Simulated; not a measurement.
# MoPd: what symmetry allows forces and stress to be

```xyz
2
Lattice="2.7939 0.0000 0.0000 -1.3969 2.4196 0.0000 0.0000 0.0000 4.5664" Properties=species:S:1:pos:R:3 pbc="T T T"
Mo    1.3969    0.8065    2.2832
Pd    0.0000    1.6131    0.1500
```

Theory: DFT PBE, scalar-relativistic, plane waves, PAW.

Cutoff 420 eV; k points 15×15×8 on the computed 2-atom cell (Γ-centred); Gaussian smearing, width 0.10 eV; no spin polarisation.

This distorted cell has space group P3m1, with 6 operations.

Q: Without a calculation: in which directions can each atom feel a force?

A: A force must be left unchanged by every operation that keeps its atom in place, so it lies in the space that those operations leave fixed. Atoms that the group maps onto each other feel forces of one size.
```csv
atom,site symmetry,operations at the site,equivalent to atom,allowed force (Cartesian)
Mo1,3m.,6,1,"along (0.00, 0.00, 1.00)"
Pd2,3m.,6,2,"along (0.00, 0.00, 1.00)"
```

That leaves 2 independent force components of 6, tied by 1 condition that the forces sum to zero, so 1 remains. A relaxation in this cell that keeps the symmetry moves the atoms in these directions alone.

Q: And the stress tensor?

A: It must be invariant under the point group, which leaves 2 independent components: yz, xz, xy vanish; xx = yy.

Q: Do the computed values obey this?

A: Yes. Forces (eV/Å):
```
Mo1  0.000  0.000  1.256
Pd2  0.000  0.000 -1.256
```

Stress (GPa, compression positive, xx yy zz yz xz xy): -0.73 -0.73 3.30 0.00 0.00 0.00. The program imposes the same operations on density, forces and stress, so this confirms the analysis and is no independent test of the calculation.

The PBE single point behind this (2 atoms in its input) took 4.2 s on one thread (processor not recorded). The program was a development build.
